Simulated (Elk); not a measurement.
**InP under changes of volume**

One of the cells (25.167 Å³/atom); the others are scaled copies at fixed shape and fractional positions:

```
CELL_PARAMETERS angstrom
0.00000 2.93050 2.93050
2.93050 0.00000 2.93050
2.93050 2.93050 0.00000
ATOMIC_POSITIONS crystal
In 0.00000 0.00000 0.00000
P 0.75000 0.75000 0.75000
```

```yaml
Program: Elk 11.2.3 (patched build)
Functional: LDA
Potentials_or_basis: APW+lo converged
rgkmax: 10
k_mesh: 8 × 8 × 8
Occupations: fermi-dirac, width 0.05 eV
Spin: no spin polarisation
```

| volume (Å³/atom) | energy over the lowest point (meV/atom) | gap on the mesh (eV) |
| --- | --- | --- |
| 23.657 | 11.32 | 0.81 |
| 24.160 | 3.07 | 0.70 |
| 24.663 | 0.00 | 0.59 |
| 25.167 | 1.58 | 0.48 |
| 25.670 | 7.29 | 0.37 |
| 26.173 | 16.70 | 0.27 |
| 26.677 | ? | ? |

What does the run at 26.677 Å³/atom give?

Energy over the lowest point 29.35 meV/atom; gap on the mesh 0.16 eV.

Worked out: A Birch-Murnaghan fit of order 3 (a polynomial in V^(-2/3)) to the other rows has its minimum at 24.74 Å³/atom with B0 = V·E''(V) = 71 GPa and B' = 4.6. It gives 29.44 meV/atom at 26.677 Å³/atom, against the run's 29.35. A straight line through the other rows of the gap, of slope -5.37 eV per unit of ln V (its deformation potential), extrapolates to 0.17 eV, against the run's 0.16.

Energies are extrapolated to zero smearing.

Caveats: spin-orbit coupling is left out, which moves the levels of the heavy elements; some core charge leaks from the spheres.

Timing: 7 timed runs behind this (LDA equation of state; inputs of 2 atoms) needed 80 to 98 s of wall time each (median 89 s), on 4 threads of Arm Neoverse V1. Launch command: `OMP_NUM_THREADS=4 elk`. The hosts were shared, so the times are rough.
